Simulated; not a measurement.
Runs of the program on NbC (Niobocarbide). It takes space group Fm-3m (No. 225, cubic). The conventional cell has a = 4.469 Å, b = 4.469 Å, c = 4.469 Å, α = 90.00°, β = 90.00°, γ = 90.00°. Nb (site symmetry m-3m) is surrounded by 6 C at 2.23 Å. C (site symmetry m-3m) is surrounded by 6 Nb at 2.23 Å.

```tsv
task	level	U	cell	cutoff (eV)	gap on the mesh (eV)	pressure (GPa)
density of states	PBEsol+U	Nb d U = 4 eV	as given	288	none	(b)
relaxation of cell and atoms	PBEsol	-	relaxed	-	-	0.0
density of states	PBEsol+U	Nb d U = 8 eV	as given	288	none	0.5
relaxation of cell and atoms	PBEsol	-	relaxed to 5 GPa	-	-	5.0
relaxation of cell and atoms	PBEsol	-	relaxed to 20 GPa	-	-	20.0
density of states	PBEsol+U	Nb d U = 6 eV	as given	288	none	-0.9
density of states	PBEsol	-	as given	288	none	(a)
density of states	PBEsol+U	Nb d U = 2 eV	as given	288	none	-3.2
relaxation of cell and atoms	PBEsol	-	relaxed to 30 GPa	-	-	30.0
relaxation of cell and atoms	PBEsol	-	relaxed to 10 GPa	-	-	10.0
```

Alike in all rows: potentials or basis all-electron LAPW, scalar-relativistic; no spin polarisation; k mesh 10 × 10 × 10; smearing fermi-dirac 0.05 eV; basis error allowed 0.001 eV/atom.

Task: Fill in the values left out.

Result: (a) -4.2; (b) -2.1.

Caveats: U is the effective U less J, on atomic orbitals that reach past the spheres (some runs); U without spin polarisation on a metal has little footing (some runs); the U is typed as a test and isn't derived for this compound (some runs).

A k mesh can miss the band edges, and the runs leave out spin-orbit coupling on Nb.

A gap of «none» marks a metal or a gap under the smearing width.

Cost: 10 timed runs behind this (inputs of 2 atoms) took 7.2 to 21 s of wall time each (median 13 s), on one thread of Intel Xeon Platinum 8488C (Sapphire Rapids). Launch command: `dft run input.yaml --threads 1 --pin off --max-ram 3072MiB --backend cpu --events-out ev --progress --plain --runs-dir out`. The hosts were shared with other jobs. The program was a development build.
